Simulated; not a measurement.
# VO2 (P2_1/c): a series of runs

The runs below take VO2 through band structure, with RPBE, LDA.

Program: an electronic-structure code. These are calculated values, not measurements. Logs are shortened: lines on timing, memory, paths and dates and some standing lists are left out, and cuts for length are marked.

## 1. The crystal as given

The structure is monoclinic, space group P2_1/c (No. 14). The conventional cell has a = 5.436 Å, b = 4.505 Å, c = 5.434 Å, α = 90.00°, β = 112.01°, γ = 90.00°. V (site symmetry 1) is surrounded by 6 O at 1.88 to 2.00 Å. Around O (site symmetry 1) lie 3 V at 1.88 to 2.00 Å. O (site symmetry 1) is surrounded by 3 V at 1.93 to 1.97 Å.

The cell is a database's computed one.

## 2. Band structure, RPBE, collinear spin, ferromagnetic start

File input.yaml:

```yaml
crystal:
  lattice:
    - [5.4364849039, 0.0, 0.0]
    - [0.0, 4.504956, 0.0]
    - [-2.0368015928, 0.0, 5.0376292691]
  atoms:
    - { symbol: V, position: [0.249167, 0.004216, 0.245184], spin: 2.0 }
    - { symbol: V, position: [0.750833, 0.504216, 0.254816], spin: 2.0 }
    - { symbol: V, position: [0.750833, 0.995784, 0.754816], spin: 2.0 }
    - { symbol: V, position: [0.249167, 0.495784, 0.745184], spin: 2.0 }
    - { symbol: O, position: [0.400806, 0.298629, 0.10095] }
    - { symbol: O, position: [0.599194, 0.798629, 0.39905] }
    - { symbol: O, position: [0.599194, 0.701371, 0.89905] }
    - { symbol: O, position: [0.400806, 0.201371, 0.60095] }
    - { symbol: O, position: [0.100155, 0.798315, 0.90094] }
    - { symbol: O, position: [0.899845, 0.298315, 0.59906] }
    - { symbol: O, position: [0.899845, 0.201685, 0.09906] }
    - { symbol: O, position: [0.100155, 0.701685, 0.40094] }
hamiltonian:
  xc: rpbe
  pseudopotentials: { kind: paw }
magnetization:
  spin_polarized: true
kpoints:
  mp_grid: { grid: [5, 6, 5] }
  band_path:
    path:
      - [[0.0, 0.0, 0.0], [-0.5, 0.0, 0.0], [-0.6364284002, 0.0, 0.3637863938], [-0.5, 0.0, 0.5], [-0.5, -0.5, 0.5], [-0.3635715998, -0.5, 0.6362136062], [0.0, -0.5, 0.5], [0.0, 0.0, 0.5], [-0.3635715998, 0.0, 0.6362136062]]
      - [[-0.6364284002, -0.5, 0.3637863938], [-0.5, -0.5, 0.0], [0.0, -0.5, 0.0]]
      - [[-0.5, 0.0, 0.0], [-0.5, -0.5, 0.0]]
    npoints: 10
scf:
  occupations: { method: fermi_dirac, width: 0.05 }
  n_extra_bands: 30
output:
  forces: true
  stress: true
  eigenvalues: true
  fatbands: true
```

Potentials or basis: built-in PAW.

The run is started by

```
$ dft run input.yaml --threads 4 --pin off --max-ram 11264MiB --backend cpu --events-out ev --progress --plain --runs-dir out
```

What it wrote:

```text
Warning: RAYON_NUM_THREADS=4 ignored (pool sized by the plan → 4); use --threads N
scf.n_extra_bands = 30 over 50 filled bands (N_el = 100.0): the run solves 80 bands
Engine: dft, x86_64-unknown-linux-gnu
Pseudopotentials: kind: paw
Pseudopotential: V, paw, valence charge 13, recommended cutoff 420 eV (normal), V.paw
Pseudopotential: O, paw, valence charge 6, recommended cutoff 420 eV (normal), O.paw
Functional definition: RPBE
  parameter kappa = 0.804
  parameter beta = 0.06672455060314922
  exchange = rpbe_x(kappa = kappa, mu = beta*pi^2/3)
  correlation = pbe_c(beta = beta)
Crystal: 12 atoms, lattice volume = 123.377 Å³
Basis set: ecut = 420 eV, 2407 PW (Γ), exchange–correlation on 80×64×80 points (8 copies of the dense FFT grid, shifted against one another)
Bands: 80, of which v1, the nominal top of the filled ones, is band 50 counted from 1 (49 counted from 0)
Symmetry: 4 space group operations
Space group: P21/c (ITA 14), of the structure as read, at distance tolerance 5.0e-5 Å
Magnetic group: BNS 14.75 (UNI 82), of the structure as read, at distance tolerance 5.0e-5 Å
k-points: 52 of 150
Non-local potential: V, projectors of the file, l = 0: 3, l = 1: 2, l = 2: 3, l = 3: 1
Non-local potential: O, projectors of the file, l = 0: 2, l = 1: 2, l = 2: 1
PAW form: soft (Blöchl's): semilocal exchange-correlation on the pseudo side does not see the compensation charge
PAW frozen core: V, regenerated for the run's functional, and the local potential with it (the file was generated under x = pbe(κ = 0.804, μ = 0.2195149727645171), c = pbe(β = 0.06672455060314922))
PAW frozen core: O, regenerated for the run's functional, and the local potential with it (the file was generated under x = pbe(κ = 0.804, μ = 0.2195149727645171), c = pbe(β = 0.06672455060314922))
PAW one-centre angular grid: V, 590 points (default); XC on 64 Gauss nodes
PAW one-centre angular grid: O, 110 points (default); XC on 64 Gauss nodes
Initial density: superposition of atomic densities (chi_scale 0.1, normalization cell, long waves kept (reshape's long-wave potential 0.00 eV rms))
Starting moments: Σ|m| = 8 μB on 4 of 12 sites
Initial wavefunctions: pseudopotential atomic-orbital guess
Functional: x = rpbe, c = pbe(β = 0.06672455060314922)
iter 1 solved again at ethr=2.82e-3 eV; its pass at ethr=3.10e-3 eV (dr2=2.82e0 eV) is discarded
SCF iter   1: F=—  HF=-16229.900036 eV  |F-HF|=—  |Δ(HF+E_count)|=         —  Δρ=4.97e-2 (↑4.29e-2 ↓4.97e-2)  dr2=2.82e0  dr2_m=1.71e0  M=4.000 μB ∫|m|=5.079 μB  β_m=0.30  ethr=2.82e-3  ⟨swp⟩=2.0  Hψ=36984  notcnv=0
Mixer restart at iter 1: flushing history
preconditioner: auto → Kerker (q_TF=auto, 2.634 Å⁻¹)  [metal: Δε(μ)=0.002 eV  Ē_g=13.871 eV  σ=0.050 eV  W_gap=0.01  n_scr=34 (ndim 8)  ℏωp=27.6 eV  f_vac=0.000  D(μ)=10.83/eV (n_scr^D=134)]
spin=Collinear: Kerker preconditioning applied to the charge; magnetization (m = ρ↑ − ρ↓) channel mixes plain (no charge-response kernel on spin).
SCF iter   2: F=—  HF=-16228.638740 eV  |F-HF|=—  |Δ(HF+E_count)|=    1.26e0  Δρ=3.71e-2 (↑2.70e-2 ↓3.71e-2)  dr2=1.45e0  dr2_m=7.96e-1  M=4.000 μB ∫|m|=5.199 μB  β_m=0.58  ethr=2.82e-3  ⟨swp⟩=2.0  Hψ=11219  notcnv=0
SCF iter   3: F=—  HF=-16228.415824 eV  |F-HF|=—  |Δ(HF+E_count)|=   2.23e-1  Δρ=9.85e-3 (↑7.60e-3 ↓9.85e-3)  dr2=3.57e-1  dr2_m=2.60e-2  M=4.000 μB ∫|m|=5.311 μB  β_m=0.68  ethr=1.45e-3  ⟨swp⟩=3.1  Hψ=16377  notcnv=0
SCF iter   4: F=—  HF=-16228.407009 eV  |F-HF|=—  |Δ(HF+E_count)|=   8.81e-3  Δρ=3.45e-3 (↑3.45e-3 ↓3.16e-3)  dr2=7.24e-2  dr2_m=9.34e-4  M=4.000 μB ∫|m|=5.327 μB  β_m=0.84  ethr=3.57e-4  ⟨swp⟩=2.6  Hψ=13243  notcnv=0  defer=1422
SCF iter   5: F=—  HF=-16228.443927 eV  |F-HF|=—  |Δ(HF+E_count)|=         —  Δρ=1.88e-3 (↑1.88e-3 ↓1.15e-3)  dr2=9.84e-3  dr2_m=3.34e-4  M=4.000 μB ∫|m|=5.276 μB  β_m=0.84  ethr=7.24e-5  ⟨swp⟩=2.0  Hψ=12995  notcnv=0  defer=1654
Mixer restart at iter 5: flushing history
SCF iter   6: F=—  HF=-16228.448142 eV  |F-HF|=—  |Δ(HF+E_count)|=   4.21e-3  Δρ=6.29e-4 (↑6.29e-4 ↓5.85e-4)  dr2=1.34e-3  dr2_m=2.36e-5  M=4.000 μB ∫|m|=5.283 μB  β_m=0.85  ethr=9.84e-6  ⟨swp⟩=2.0  Hψ=14570  notcnv=0  defer=1654
SCF iter   7: F=—  HF=-16228.449740 eV  |F-HF|=—  |Δ(HF+E_count)|=   1.60e-3  Δρ=2.76e-4 (↑2.76e-4 ↓2.69e-4)  dr2=5.10e-4  dr2_m=2.90e-6  M=4.000 μB ∫|m|=5.279 μB  β_m=0.92  ethr=1.34e-6  ⟨swp⟩=2.1  Hψ=13072  notcnv=0  defer=1654
SCF iter   8: F=—  HF=-16228.450401 eV  |F-HF|=—  |Δ(HF+E_count)|=   6.61e-4  Δρ=1.60e-4 (↑1.60e-4 ↓1.55e-4)  dr2=1.90e-4  dr2_m=7.44e-7  M=4.000 μB ∫|m|=5.279 μB  β_m=0.96  ethr=5.10e-7  ⟨swp⟩=2.0  Hψ=10664  notcnv=0  defer=1654
SCF iter   9: F=—  HF=-16228.450624 eV  |F-HF|=—  |Δ(HF+E_count)|=   2.23e-4  Δρ=1.55e-4 (↑1.55e-4 ↓8.53e-5)  dr2=6.69e-5  dr2_m=1.91e-6  M=4.000 μB ∫|m|=5.275 μB  β_m=0.98  ethr=1.90e-7  ⟨swp⟩=2.0  Hψ=11936  notcnv=0  defer=1654
SCF iter  10: F=—  HF=-16228.450651 eV  |F-HF|=—  |Δ(HF+E_count)|=   2.72e-5  Δρ=3.87e-5 (↑3.87e-5 ↓2.26e-5)  dr2=4.01e-6  dr2_m=1.27e-7  M=4.000 μB ∫|m|=5.276 μB  β_m=0.99  ethr=6.69e-8  ⟨swp⟩=2.1  Hψ=11159  notcnv=0  defer=1654
SCF iter  11: F=—  HF=-16228.450652 eV  |F-HF|=—  |Δ(HF+E_count)|=   9.47e-7  Δρ=3.28e-6 (↑3.28e-6 ↓2.77e-6)  dr2=2.91e-8  dr2_m=1.77e-9  M=4.000 μB ∫|m|=5.276 μB  β_m=1.00  ethr=4.01e-9  ⟨swp⟩=2.0  Hψ=13184  notcnv=0  defer=1654
SCF iter  12: F=-16228.450652 eV  HF=-16228.450652 eV  |F-HF|=9.66e-9  |Δ(HF+E_count)|=   3.44e-8  Δρ=1.74e-6 (↑1.74e-6 ↓1.31e-6)  dr2=1.36e-8  dr2_m=9.72e-11  M=4.000 μB ∫|m|=5.276 μB  ethr=2.91e-11  ⟨swp⟩=7.5  Hψ=34743  notcnv=0
SCF 1 converged in 12 iterations: F = -16228.450652 eV  dr2 = 1.36e-8
NSCF: frozen V_eff on 113 k-points
SCF converged after 12 iterations
Magnetization: 4.0000 μB (52.0000 up, 48.0000 down)
Absolute magnetization: 5.2760 μB (∫|ρ↑−ρ↓|, with the PAW one-centre terms)
Spin contamination: 0.1110 ħ² per cell (⟨S²⟩ above its minimum at these occupations)
Per-site moments (μB) at R_I (Å): [(0.8586780054936632, 0.7758227093661664), (0.8586780054936627, 0.7758227093661663), (0.8586780054936634, 0.7758227093661663), (0.858678005493663, 0.7758227093661664), (-0.0718102088131822, 0.7758227093661664), (-0.07181020881318215, 0.7758227093661663), (-0.07181020881318213, 0.7758227093661663), (-0.0718102088131821, 0.7758227093661664), (-0.07289149476754193, 0.7981672990043411), (-0.07289149476754214, 0.7981672990043414), (-0.07289149476754199, 0.7981672990043414), (-0.07289149476754217, 0.7981672990043412)]
Free energy (F): -16228.450652 eV
Harris-Foulkes:  -16228.450652 eV  (|F-HF|=9.66e-9)
Internal energy: -16228.362767 eV  (E = F + TS)
E sigma→0 (E₀):  -16228.406710 eV
Entropy (-TS):   -0.087885 eV (-7.324 meV/atom)
Fermi energy:    10.316535 eV
--- Per-component energies (eV) ---
  E_band       = -932.529288
  E_kinetic    = 2731.778216
  E_local      = -7180.737327  (includes V_loc(G=0)·N_el)
  E_nonlocal   = 172.694894
  E_hartree    = 2900.512386
  E_xc         = -1112.005605
  E_vxc        = -1410.614184  (∫ρ·V_xc dr)
  E_paw        = -5729.599426  (= ΣΔE_a)
  E_vpaw       = -1046.702332  (= ΣTr[D̂ρ^β])
  E_aug_tail   = 0.020523  (compensation charges beyond the density's cutoff)
  E_ewald      = -8010.651813
  E_core_change = -0.374616  (= ΣΔE_core)
  E_smearing   = -0.087885  (= −TS)
  E_closure    = 0.000000  (closes the sum)
  Σ components = -16228.450652   (vs F -16228.450652, Δ=0.00e0)
--- Forces (eV/Å), atoms counted from 1 ---
  atom   1  V     -0.15549461    -0.04929029    -0.16264977
  atom   2  V      0.15549461    -0.04929029     0.16264977
  atom   3  V      0.15549461     0.04929029     0.16264977
  atom   4  V     -0.15549461     0.04929029    -0.16264977
  atom   5  O      0.17328049     0.20982029    -0.09527609
  atom   6  O     -0.17328049     0.20982029     0.09527609
  atom   7  O     -0.17328049    -0.20982029     0.09527609
  atom   8  O      0.17328049    -0.20982029    -0.09527609
  atom   9  O     -0.09052300     0.14247091     0.09540942
  atom  10  O      0.09052300     0.14247091    -0.09540942
  atom  11  O      0.09052300    -0.14247091    -0.09540942
  atom  12  O     -0.09052300    -0.14247091     0.09540942
  max |Σ_I F_I| component: 1.11e-16 eV/Å
--- Stress (GPa, compression-positive) ---
       -2.534598       0.000000      -7.889162
        0.000000       2.605625      -0.000000
       -7.889162      -0.000000      -8.815621
  P = ⅓ Tr σ = -2.9149 GPa (-29.149 kbar)
--- Band table (eV; the first three rows and the last of 104) ---
  k-point 0 ↑: bands = ["-55.7998", "-55.7915", "-55.7813", "-55.7812", "-29.6700", "-29.6684", "-29.5567", "-29.5551", "-29.5157", "-29.5141", "-29.4925", "-29.4713", "-29.4699", "-29.4685", "-29.4562", "-29.4562", "-9.3183", "-8.0687", "-8.0680", "-7.9362", "-7.6847", "-7.6802", "-7.4584", "-7.4538", "3.0579", "3.6073", "3.9173", "3.9182", "4.1315", "4.8542", "4.8545", "5.1798", "5.1860", "5.4996", "5.5051", "6.5251", "6.5515", "6.5653", "6.5661", "6.6993", "6.9793", "6.9824", "8.1744", "8.1819", "8.3401", "8.7421", "8.7569", "9.2730", "9.5161", "9.7743", "9.7791", "9.8154", "10.0014", "10.0078", "10.0181", "10.3791", "10.3799", "11.7425", "11.7482", "12.1750", "12.2291", "12.4168", "12.4185", "14.1800", "14.1863", "14.8969", "14.9110", "15.4705", "17.1220", "20.4285", "20.4384", "21.7288", "21.7336", "23.4216", "23.4257", "23.7180", "24.4200", "25.2688", "25.4710", "25.4941"]
  k-point 1 ↑: bands = ["-55.7981", "-55.7906", "-55.7830", "-55.7822", "-29.6538", "-29.6502", "-29.5524", "-29.5503", "-29.5183", "-29.5158", "-29.5075", "-29.4896", "-29.4705", "-29.4690", "-29.4592", "-29.4591", "-9.2021", "-8.1641", "-8.0146", "-7.9118", "-7.7084", "-7.7017", "-7.5185", "-7.4917", "3.2515", "3.7316", "4.0939", "4.1998", "4.2921", "4.6268", "4.8330", "5.0936", "5.1199", "5.3058", "5.7596", "6.0502", "6.3710", "6.5809", "6.6339", "6.6990", "7.0599", "7.1639", "7.7079", "7.8528", "8.2466", "8.3567", "8.3690", "9.1317", "9.8233", "9.8393", "9.9848", "9.9908", "10.1934", "10.2814", "10.3650", "10.4632", "10.4942", "11.6523", "11.6842", "12.1220", "12.4055", "12.4773", "12.5530", "13.9694", "14.0026", "14.6268", "14.8700", "15.3217", "17.5299", "20.8125", "20.8832", "21.1186", "21.9157", "23.5262", "23.7420", "24.0229", "24.4206", "24.9512", "25.3707", "25.4641"]
  k-point 2 ↑: bands = ["-55.7935", "-55.7888", "-55.7868", "-55.7847", "-29.6118", "-29.6033", "-29.5588", "-29.5448", "-29.5332", "-29.5323", "-29.5228", "-29.5218", "-29.4706", "-29.4700", "-29.4642", "-29.4641", "-8.8882", "-8.4829", "-7.8706", "-7.8487", "-7.7703", "-7.6817", "-7.6660", "-7.5757", "3.7357", "4.0770", "4.2474", "4.5016", "4.5294", "4.5897", "4.7450", "4.9232", "5.2764", "5.4251", "5.4568", "5.7285", "5.9190", "6.4465", "6.6294", "6.7116", "6.8206", "6.8225", "7.4619", "7.7908", "7.8563", "7.9058", "8.4572", "8.7939", "9.9220", "9.9532", "10.2564", "10.3341", "10.4230", "10.5657", "10.6293", "10.6566", "10.9326", "11.3711", "11.6324", "11.8541", "12.7861", "12.8898", "12.9524", "13.4198", "13.6680", "14.0075", "14.8411", "15.0049", "18.6170", "19.9387", "21.5896", "21.9934", "22.0512", "23.4243", "23.7691", "23.8123", "24.5295", "24.9261", "25.3112", "25.5777"]
  k-point 51 ↓: bands = ["-54.6252", "-54.6252", "-54.6130", "-54.6130", "-28.5025", "-28.5025", "-28.4977", "-28.4977", "-28.4455", "-28.4455", "-28.3085", "-28.3085", "-28.2415", "-28.2415", "-28.2133", "-28.2133", "-8.5647", "-8.5647", "-8.1591", "-8.1591", "-7.8308", "-7.8308", "-7.7443", "-7.7443", "3.8397", "3.8397", "4.2473", "4.2473", "4.6565", "4.6565", "5.0252", "5.0252", "5.6064", "5.6064", "6.2179", "6.2179", "6.4584", "6.4584", "6.9902", "6.9902", "7.1200", "7.1200", "7.3277", "7.3277", "7.8551", "7.8551", "8.1593", "8.1593", "11.1872", "11.1872", "11.3699", "11.3699", "11.5415", "11.5415", "11.9837", "11.9837", "12.3738", "12.3738", "12.4577", "12.4577", "13.3058", "13.3058", "14.3061", "14.3061", "14.5459", "14.5459", "15.1370", "15.1370", "20.5199", "20.5199", "21.5850", "21.5850", "22.7746", "22.7746", "23.5246", "23.5246", "24.7426", "24.7426", "25.1292", "25.1292"]
```

It took 84 s on 4 threads of Intel Xeon at 2.50GHz (Skylake/Cascade Lake), shared host; peak memory 1.2 GiB.

Results:

```
Free energy            : -16228.4507 eV
Pressure               : -2.9 GPa
Largest force          : 0.288 eV/Å
Band gap on the k mesh : none (metal or under the smearing width)
Net moment             : 4.00 μB per cell
Absolute moment        : 5.28 μB per cell
Site moments           : V +0.86; O -0.07 μB
```

Forces in eV/Å, atoms in the order of the input:
```
V   -0.155 -0.049 -0.163
V    0.155 -0.049  0.163
V    0.155  0.049  0.163
V   -0.155  0.049 -0.163
O    0.173  0.210 -0.095
O   -0.173  0.210  0.095
O   -0.173 -0.210  0.095
O    0.173 -0.210 -0.095
O   -0.091  0.142  0.095
O    0.091  0.142 -0.095
O    0.091 -0.142 -0.095
O   -0.091 -0.142  0.095
```

Levels at the corners of the path, in eV from the Fermi level:
Spin up:
```csv
point,band 50,band 51,band 52,band 53,band 54,band 55
Γ,-0.54,-0.54,-0.50,-0.32,-0.31,-0.30
Y,-0.33,0.02,0.07,0.17,0.23,0.27
H,-0.11,-0.10,0.16,0.21,0.45,0.47
C,-0.16,0.05,0.05,0.41,0.41,0.71
E,-0.74,-0.55,-0.55,-0.28,-0.28,0.06
M1,-0.46,-0.34,-0.34,-0.07,-0.07,0.22
A,-0.07,-0.01,-0.01,0.19,0.19,0.21
X,-0.37,0.03,0.03,0.19,0.19,0.38
H1,-0.11,-0.10,0.16,0.21,0.45,0.47
M,-0.46,-0.34,-0.34,-0.07,-0.07,0.22
D,-0.08,-0.02,-0.02,0.20,0.20,0.21
Z,-0.16,0.07,0.07,0.38,0.38,0.40
Y,-0.33,0.02,0.07,0.17,0.23,0.27
D,-0.08,-0.02,-0.02,0.20,0.20,0.21
```
Spin down:
| point | band 46 | band 47 | band 48 | band 49 | band 50 | band 51 |
| --- | --- | --- | --- | --- | --- | --- |
| Γ | -1.70 | -1.70 | -1.25 | 0.62 | 0.63 | 0.74 |
| Y | -2.42 | -1.90 | -1.84 | 0.82 | 0.84 | 1.30 |
| H | -2.69 | -1.92 | -1.92 | 1.20 | 1.29 | 1.30 |
| C | -2.67 | -1.97 | -1.97 | 1.29 | 1.29 | 1.56 |
| E | -2.45 | -2.28 | -2.28 | 0.63 | 0.63 | 0.72 |
| M1 | -2.69 | -2.26 | -2.26 | 0.81 | 0.81 | 0.96 |
| A | -2.30 | -2.28 | -2.28 | 1.16 | 1.16 | 1.17 |
| X | -2.46 | -1.87 | -1.87 | 0.82 | 0.82 | 1.34 |
| H1 | -2.69 | -1.92 | -1.92 | 1.20 | 1.29 | 1.30 |
| M | -2.69 | -2.26 | -2.26 | 0.81 | 0.81 | 0.96 |
| D | -2.32 | -2.25 | -2.25 | 1.13 | 1.13 | 1.20 |
| Z | -1.96 | -1.86 | -1.86 | 1.29 | 1.29 | 1.31 |
| Y | -2.42 | -1.90 | -1.84 | 0.82 | 0.84 | 1.30 |
| D | -2.32 | -2.25 | -2.25 | 1.13 | 1.13 | 1.20 |

Caveat: the pressure holds a Pulay correction of +0.7 GPa for the finite cutoff; semilocal functionals often make such compounds metallic where correlation or magnetic order opens a gap, which also shifts bond lengths; the PAW data sets come from PBE, with cores solved anew for the run's functional, which leaves a small shift of forces and pressure.

[end of part 1 of 2]
